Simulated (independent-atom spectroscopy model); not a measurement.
**Neutron scattering length density of AlCuTe₂**

Material: AlCuTe₂, density 5.447 g/cm³ (from a cell in the Crystallography Open Database). Calculated from tabulated bound coherent scattering lengths (real part) and cross sections, with absorption scaled as 1/v; nuclear scattering only.

Wavelength 1.54 Å.

* Scattering length density: 2.14 × 10⁻⁶ Å⁻²
* Critical q: 0.0104 Å⁻¹
* Absorption coefficient: 0.109 cm⁻¹
* Incoherent coefficient: 0.00700 cm⁻¹
* N × coherent cross section (no crystal structure): 0.165 cm⁻¹
* 1/e length, absorption and incoherent: 86.2 mm
* X-ray scattering length density at Cu Kα (rₑNΣf₁, Henke): 38.5 × 10⁻⁶ Å⁻²
